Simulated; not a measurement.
## InGaAs₂: equilibrium cell

Method: DFT PBEsol, scalar-relativistic, plane waves, PAW. Each run relaxes cell and atoms to zero pressure from this start:

```yaml
crystal:
  lattice:
    - [2.11442, 1.22076, 6.90051]
    - [-2.11442, 1.22076, 6.90051]
    - [0.00000, -2.44152, 6.90051]
  atoms:
    - { symbol: In, position: [0.62486, 0.62486, 0.62486] }
    - { symbol: Ga, position: [0.12479, 0.12479, 0.12479] }
    - { symbol: As, position: [0.00475, 0.00475, 0.00475] }
    - { symbol: As, position: [0.49560, 0.49560, 0.49560] }
```

| Property | Result |
| --- | --- |
| plane-wave cutoff | 420 eV |
| occupation rule | Gaussian smearing, 0.1 eV |
| spin treatment | unpolarised |

Lengths are those of the conventional cell, space group R3m.

| k-mesh | a (Å) | c (Å) | volume (Å³/atom) | gap on mesh (eV) |
| --- | --- | --- | --- | --- |
| 1×1×1 | 5.262 | 14.740 | 29.46 | metal |
| 6×6×6 | 4.156 | 20.407 | 25.44 | metal |
| 12×12×12 | 4.153 | 20.424 | 25.42 | metal |

**Question.** What does 3×3×3 give?

**Answer.** It gives:

```
k-mesh a (Å) c (Å) volume (Å³/atom) gap on mesh (eV)
 3×3×3  4.230  19.953             25.76              0.16
```

Cost: 4 runs of about 6.3 core-minutes in all, on Arm Neoverse V2 (shared hosts).